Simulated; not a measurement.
The system is MgZnO2.

```
Zn Mg O
1.0
     1.52181    0.87862    4.94647
    -1.52181    0.87862    4.94647
     0.00000   -1.75724    4.94647
Zn Mg O
1 1 2
Direct
  0.50000 0.50000 0.50000
  0.00000 0.00000 0.00000
  0.74709 0.74709 0.74709
  0.25291 0.25291 0.25291
```

The cell comes from a database or a generator and needn't be the stable form of this composition.

Base run:

```yaml
Program: an electronic-structure code
Functional: LDA
Potentials_or_basis: all-electron LAPW, scalar-relativistic
Cutoff: 320 eV (chosen from the basis error)
Basis_error_allowed: 0.002 eV/atom
k_mesh: 10 × 10 × 10
Occupations: fermi-dirac, width 0.05 eV
Spin: no spin polarisation
```

Its results: band gap on the k mesh 2.35 eV, indirect (least direct gap 2.67 eV); pressure -12.6 GPa; largest force 0.290 eV/Å.

Problem. The run is repeated on the same cell with these changes: functional from LDA to PBEsol. What comes out?

Solution. Band gap on the k mesh 2.32 eV, indirect (least direct gap 2.64 eV); pressure -6.5 GPa; largest force 0.237 eV/Å.

PBEsol binds less tightly than LDA, so the same cell stands under more pressure.

A k mesh can miss the band edges.

Wall times with 4 atoms in the input: LDA band structure, 38 s; PBEsol band structure, 42 s. They ran on 2 threads of AMD EPYC 7R43 (Zen 3). The times give a sense of scale, and aren't a controlled comparison. The hosts were shared, so the times are rough. The program was a development build.
